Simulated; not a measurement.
## AgI: what changed settings do

The reference input for the program (plane-wave DFT with PAW):

```yaml
crystal:
  lattice:
    - [0.0, 3.0845, 3.0845]
    - [3.0845, 0.0, 3.0845]
    - [3.0845, 3.0845, 0.0]
  atoms:
    - { symbol: Ag, position: [0.0, 0.0, 0.0] }
    - { symbol: I, position: [0.5, 0.5, 0.5] }
basis:
  ecutwfc: 420
kpoints:
  mp_grid: { grid: [4, 4, 4] }
hamiltonian:
  xc: pbe
scf:
  occupations: { method: gaussian, width: 0.1 }
output:
  forces: true
  stress: true
  eigenvalues: true
```

Command:

```bash
dft run input.yaml --threads 1 --pin off --max-ram 1331MiB --backend cpu --events-out ev --progress --plain --runs-dir out
```

The run converges in 6 SCF iterations on 8 irreducible k-points: pressure 0.17 GPa, gap on the sampled k-points 0.72 eV.

These settings were drawn at random to show what each does; none of the numbers is a converged property of the crystal. Each trial's input is given as a difference from the reference's; energies are extrapolated to zero smearing where there is one, and pressure is positive in compression. Charged cells sit in a uniform background, and their pressures hang on that convention.

Trial 1:

```diff
 hamiltonian:
-  xc: pbe
+  xc: pbesol
+  hubbard: { sites: [{ species: Ag, l: d, u: 7.3, j: 0.5 }] }
+  dispersion: none
 scf:
+  mixing: { algorithm: broyden, preconditioner: kerker }
+  initial_density: { chi_scale: 0, normalization: atom }
+  max_iter: 94
```

The run converges in 8 SCF iterations on 8 irreducible k-points: pressure -2.10 GPa, gap on the sampled k-points 1.20 eV. Under a U the state reached may not be the lowest.

Trial 2:

```diff
 basis:
-  ecutwfc: 420
+  ecutwfc: 460
 kpoints:
+  band_path: { path: [[0, 0, 0], [0.5, 0, 0], [0.5, 0.5, 0.5]], npoints: 4 }
```

The run converges in 6 SCF iterations on 8 irreducible k-points: energy 0.93 meV per atom below the reference, pressure 0.17 GPa, gap on the sampled k-points 0.72 eV.

Trial 3:

```diff
+total_charge: 0.25
 hamiltonian:
-  xc: pbe
+  xc: rpbe
```

The run converges in 8 SCF iterations on 8 irreducible k-points: pressure 0.61 GPa (with the neutralising background of the charged cell), no gap.

Trial 4:

```diff
 basis:
+  ecutrho_ratio: 8
 hamiltonian:
+  hubbard: { sites: [{ species: Ag, l: d, u: 7.9, j: 0.79 }] }
 scf:
-  occupations: { method: gaussian, width: 0.1 }
+  occupations: { method: fixed }
```

The run converges in 7 SCF iterations on 8 irreducible k-points: pressure 1.01 GPa, gap on the sampled k-points 1.31 eV.

Trial 5:

```diff
 basis:
+  ecutrho_ratio: 0
 hamiltonian:
-  xc: pbe
+  xc: rpbe
+  dispersion: d3bj
 scf:
+  max_iter: 96
+relax:
+  adjacent_minimum: "off"
+  f_tol: 0.02
+  max_steps: 30
```

The program refuses the input:

```text
Error: invalid value for `basis.ecutrho_ratio`: must be in [1, 1024]; got 0
```

Next try, with these keys changed back:

```diff
 basis:
-  ecutrho_ratio: 0
```

The relaxation ends after 1 step and 6 SCF iterations, 0.00 meV per atom in free energy under its start, at 29.35 Å³/atom: pressure -10.86 GPa, gap on the sampled k-points 0.84 eV. It warns that the SCF threshold is loose for the stress.

Trial 6:

```diff
+total_charge: -1
```

The run converges in 8 SCF iterations on 8 irreducible k-points: pressure 4.92 GPa (with the neutralising background of the charged cell), no gap.

Wall times with 2 atoms in the input, where recorded: RPBE single point, 2.5 s; RPBE+D3(BJ) relaxation, 2.8 s; PBE single point (3 runs), 2 to 3.3 s each; PBE+U single point, 3.4 s; PBEsol+U single point, 4.7 s. They ran on one thread (processor not recorded). This isn't a like-for-like benchmark. The program was a development build.
